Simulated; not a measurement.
# ThS: strain and displacement

```
CELL_PARAMETERS angstrom
0.00000 2.84100 2.84100
2.84100 0.00000 2.84100
2.84100 2.84100 0.00000
ATOMIC_POSITIONS crystal
Th 0.00000 0.00000 0.00000
S 0.50000 0.50000 0.50000
```

Atoms are numbered in the order listed.

The cell is COD entry 9008744, as deposited and not checked against the literature; nothing was relaxed.

No spin–orbit coupling, which matters for the heavy atoms here.

All numbers below come from DFT, PBE, all-electron LAPW, scalar-relativistic.

Sampling and basis: a Γ-centred 7×7×7 k mesh, Fermi–Dirac smearing of 0.03 eV, basis error target 1 meV/atom, no spin polarisation.

The unchanged cell is at 2.11 GPa.

In a metal, stresses and small energies carry noise from the k mesh.

x, y and z are the Cartesian axes of the cell as listed; fractional coordinates follow a strain, and an engineering shear is twice the off-diagonal strain component.

With equal xy, yz and zx engineering shear strains of +3 %: energy change +4 meV/atom; stress change (xx, yy, zz, yz, xz, xy) 0.06, 0.06, 0.06, -0.67, -0.67, -0.67 GPa, compression positive.

Task: With this change (z strained by -1.5 % at fixed volume), what becomes of the energy and stress?

Result: Energy change +6 meV/atom; stress change (xx, yy, zz, yz, xz, xy) -1.94, -1.94, 4.31, 0.00, 0.00, 0.00 GPa, compression positive.

With atom 2 (S) moved by (0.0289, 0.0289, 0.0289) Å: energy change +5 meV/atom; stress change (xx, yy, zz, yz, xz, xy) 0.12, 0.12, 0.12, -0.03, -0.03, -0.03 GPa, compression positive; change of the force on S2 (-0.250, -0.250, -0.250) eV/Å.

Task: What force constant does this one finite step give for S2 along its displacement (all its periodic images move with it)?

Result: k = −ΔF·u/|u|² = 8.68 eV/Å², so the force pulls the atom back.

Cost: 4 timed runs behind this (inputs of 2 atoms) needed 4.6 to 6.9 s of wall time each, on one thread of Intel Xeon 6975P-C (Granite Rapids), where recorded. Launch command of the longest: `dft run input.yaml --threads 1 --pin off --max-ram 2048MiB --backend cpu --events-out ev --progress --plain --runs-dir out`. Some hosts were shared, and the program was a development build.
